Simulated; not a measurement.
A 6-atom cell of Ag3AuS2 (R-3m) from a materials database, relaxed with r2SCAN, was run under altered settings. All numbers are computed, without spin polarisation but where a row says otherwise.

```
CELL_PARAMETERS angstrom
3.96063 2.28667 2.81269
-3.96063 2.28667 2.81269
0.00000 -4.57334 2.81269
ATOMIC_POSITIONS crystal
Ag 0.00000 0.50000 0.00000
Ag 0.00000 0.00000 0.50000
Ag 0.50000 0.00000 0.00000
S 0.77049 0.77049 0.77049
S 0.22951 0.22951 0.22951
Au 0.50000 0.50000 0.50000
```

The base run's other keys:
```yaml
kpoints:
  mp_grid: { grid: [2, 2, 2] }
hamiltonian:
  xc: hse06
scf:
  occupations: { method: fixed }
  n_extra_bands: 5
```

It takes 15 iterations with 2949 plane waves at 420 eV and 4 k points, and leaves a mean stress of +2.01 GPa. The gap over this mesh is 2.741 eV. It ran on 4 threads of Intel(R) Xeon(R) Processor @ 2.70GHz (shared host).

Outcomes, with energy and stress as changes against the base:

| setting | outcome | ΔF (meV/atom) | Δ mean stress (GPa) | gap on the mesh (eV) | iterations | wall time |
| --- | --- | --- | --- | --- | --- | --- |
| PBE hybrid, exx coeff 0.3, omega 0.2078 1/Å | converged | – | 0.0 | 2.969 | 19 | 18 s |
| hamiltonian.pseudopotentials: nc (cutoff then 1034 eV) | converged | – | +0.4 | 2.769 | 25 | 110 s |

A dash marks a value that wasn't obtained or can't be compared. Stress is positive in compression. The base took 16 s. The base's mesh is coarse for a hybrid, so its own values aren't converged.

- PBE hybrid, exx coeff 0.3, omega 0.2078 1/Å. That is 30 % exact exchange, screened with ω = 0.2078 1/Å, against HSE06's 25 % screened at 0.208 1/Å. The mean stress moves by 0.0 GPa and the gap on the mesh by +0.228 eV (to 2.969). Totals of different functionals aren't comparable. The program warns that on this mesh the truncation of the exchange isn't bounded, so part of the change can be an error of the mesh.
- hamiltonian.pseudopotentials: nc. Another set of potentials replaces the default one; the cutoff becomes 1034 eV and the cell holds 88 electrons (base 88). The mean stress moves by +0.4 GPa and the gap on the mesh by +0.028 eV (to 2.769). Totals and absolute levels hang on the potentials; gap and stress can be compared.

Spin-orbit coupling is left out, which matters wherever the heavy atoms make up the band edges.

The stress of a hybrid is loosely converged in these runs.

The meshes of the hybrids are coarse, so their gaps aren't converged to the digits shown.
